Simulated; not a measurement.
The system is MnAu.

```xyz
2
Lattice="3.2078 0.0000 0.0000 0.0000 3.2078 0.0000 0.0000 0.0000 3.2078" Properties=species:S:1:pos:R:3 pbc="T T T"
Au    0.0000    0.0000    0.0000
Mn    1.6039    1.6039    1.6039
```

The cell comes from a database or a generator and needn't be the stable form of this composition.

| Property | Result |
| --- | --- |
| Program | unnamed code |
| Task | relaxation of cell and atoms |
| Functional | HSE06 |
| Potentials or basis | built-in PAW |
| Cutoff | 420 eV (not typed: the program's choice for these potentials) |
| k mesh | 4 × 4 × 4 |
| Occupations | fermi-dirac, width 0.05 eV |
| Spin | collinear spin, ferromagnetic start |
| Starting moments | [0.0, 4.0] μB |

At the start: volume 16.50 Å³/atom.

Where does the relaxation end?

It ends after 5 steps and the volume is 17.00 Å³/atom (+3.0 %); space group Pm-3m (No. 221, to 0.05 Å); moment 4.53 μB per cell.

The path:
```csv
step,energy change (eV),largest force (eV/Å),volume (Å³)
1,0.0000,0.0000,33.01
2,-0.0004,0.0000,34.92
3,-0.0102,0.0000,34.06
4,-0.0103,0.0000,34.00
5,-0.0115,0.0000,34.00
```

Final structure:
```
Au Mn
1.0
     3.23969    0.00000    0.00000
     0.00000    3.23969    0.00000
     0.00000    0.00000    3.23969
Au Mn
1 1
Direct
  0.00000 0.00000 0.00000
  0.50000 0.50000 0.50000
```

Caveat: the k mesh is coarse (spacing up to 0.49 Å⁻¹), so the values aren't converged, least of all with exact exchange; the magnetic or orbital state may not be the lowest; the plane-wave basis is chosen anew once the cell has moved, so the energies of steps on either side of that aren't comparable; the PAW data sets come from PBE, with cores solved anew for the run's functional, which leaves a small shift of forces and pressure.

Time and hardware: the HSE06 cell relaxation behind this (2 atoms in its input) took 54 s of wall time on one NVIDIA H100 GPU, with 2 threads of AMD EPYC 7R13 (Zen 3). The host was shared with other jobs. The program was a development build.
